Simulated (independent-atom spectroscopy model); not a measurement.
Calculated for a thin film: kinematic factor at the mean atomic weight, Rutherford cross section in the laboratory frame with L'Ecuyer screening, area = atoms × cross section. Energy loss, isotope splitting and nuclear resonances are left out, resolution is ideal, and atoms about as light as the ion give no peak. Conditions: 1 MeV ⁴He ions, scattering angle 120°.

**Question.** Which composition gives this spectrum?

```csv
energy (keV),relative intensity
712,42.1
793,21.1
869,100.0
```

In this model the signal per atom, relative to the largest, is 0.210 for the peak at 712, 0.421 for the peak at 793, 1.00 for the peak at 869.

A. Rb₂CrCl₂
B. RbCrCl₃
C. Rb₂CrCl₄
D. Rb₃Cr₂Cl₄

**Answer.** C. Assignments: 712 Cl, 793 Cr, 869 Rb. Intensity over signal per atom gives Cl 42.1/0.210 ≈ 200, Cr 21.1/0.421 ≈ 50, Rb 100.0/1.00 ≈ 100, in the ratio 4 : 1 : 2.
